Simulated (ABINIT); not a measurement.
NiPt:

```xyz
2
Lattice="2.7099 0.0000 0.0000 0.0000 2.7099 0.0000 0.0000 0.0000 3.5783" Properties=species:S:1:pos:R:3 pbc="T T T"
Pt    0.0000    0.0000    0.0000
Ni    1.3550    1.3550    1.7892
```

The cell comes from a database or a generator and needn't be the stable form of this composition.

- Program: ABINIT 10.8.3 (patched build)
- Task: relaxation of cell and atoms
- Functional: PBEsol
- Potentials or basis: PseudoDojo NC SR PBEsol v0.4.1 standard
- Cutoff: 1333 eV
- k mesh: 8 × 8 × 6
- Occupations: fermi-dirac, width 0.05 eV
- Spin: collinear spin, ferromagnetic start
- Starting moments: [0.0, 1.0] μB

At the start: pressure -5.5 GPa; volume 13.14 Å³/atom.

Where does the relaxation end?

Over 7 steps the energy falls by 5.3 meV/atom and the volume is 12.84 Å³/atom (-2.3 %); space group P4/mmm (No. 123, to 0.05 Å); moment 1.13 μB per cell.

The path:
| step | energy change (eV) | largest force (eV/Å) | pressure (GPa) | volume (Å³) |
| --- | --- | --- | --- | --- |
| 1 | 0.0000 | 0.0000 | -5.50 | 26.28 |
| 2 | -0.0098 | 0.0000 | -1.53 | 25.84 |
| 3 | -0.0105 | 0.0000 | 0.06 | 25.67 |
| 4 | -0.0105 | 0.0000 | 0.00 | 25.68 |
| 5 | -0.0105 | 0.0000 | -0.01 | 25.68 |
| 6 | -0.0105 | 0.0000 | -0.01 | 25.68 |
| 7 | -0.0105 | 0.0000 | 0.00 | 25.68 |

Final structure:
```xyz
2
Lattice="2.6879 0.0000 0.0000 0.0000 2.6879 0.0000 0.0000 0.0000 3.5547" Properties=species:S:1:pos:R:3 pbc="T T T"
Pt    0.0000    0.0000    0.0000
Ni    1.3440    1.3440    1.7773
```

Caveat: small starting moments can end in a higher magnetic state in this program.

The PBEsol cell relaxation behind this (2 atoms in its input) took 12 min (wall time) on 4 MPI ranks of Arm Neoverse V2. Launch command: `mpirun --bind-to none -np 4 abinit run.abi > log 2>&1`. The host was shared with other jobs.
